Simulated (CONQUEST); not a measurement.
Crystal: CdTe.

```
Te Cd
1.0
     4.53255    0.00000    0.00000
     0.00000    4.53255    0.00000
     0.00000    0.00000    6.41000
Te Cd
2 2
Direct
  0.00000 0.50000 0.25000
  0.50000 0.00000 0.75000
  0.00000 0.00000 0.00000
  0.50000 0.50000 0.50000
```

| Item | Value |
| --- | --- |
| Program | CONQUEST 1.3 |
| Task | single point |
| Functional | PBE |
| Potentials or basis | PseudoDojo NC PBE, DZP, grid cutoff 120 Ha |
| k mesh | 6 × 6 × 4 |
| Occupations | fermi-dirac, width 0.05 eV |
| Spin | no spin polarisation |

On this cell: pressure 4.8 GPa; largest force zero by symmetry; band gap on the k mesh 1.08 eV.

The same run follows on a disturbed copy (atoms moved at random, drawn with an rms of 0.05 Å):

```
CELL_PARAMETERS angstrom
4.53255 0.00000 0.00000
0.00000 4.53255 0.00000
0.00000 0.00000 6.41000
ATOMIC_POSITIONS crystal
Te 0.49310 0.00097 0.74204
Te 0.99310 0.50097 0.24204
Cd 0.49575 0.50158 0.50336
Cd 0.99575 0.00158 0.00336
```

Question: What does the disturbed cell give?

Answer: The energy moves by +7.7 meV/atom; pressure 5.0 GPa; largest force 0.430 eV/Å; band gap on the k mesh 1.02 eV.

Forces on the atoms (eV/Å):
```
Te   0.055  0.021  0.426
Te   0.055  0.021  0.426
Cd  -0.038 -0.035 -0.417
Cd  -0.038 -0.035 -0.417
```

The forces don't sum to zero, so they hold noise of the program's grid.

Caveats: spin-orbit coupling is left out, which moves the levels of the heavy elements; the basis of atomic orbitals isn't converged, which shifts pressures, moduli and gaps.

A k mesh can miss the band edges.

Cost: of two timed runs behind this (PBE single point), the shorter took 40 s of wall time and the longer 41 s, on one thread of Intel Xeon Platinum 8375C (Ice Lake). Launch command: `Conquest`. The hosts were shared with other jobs, which can slow a run.
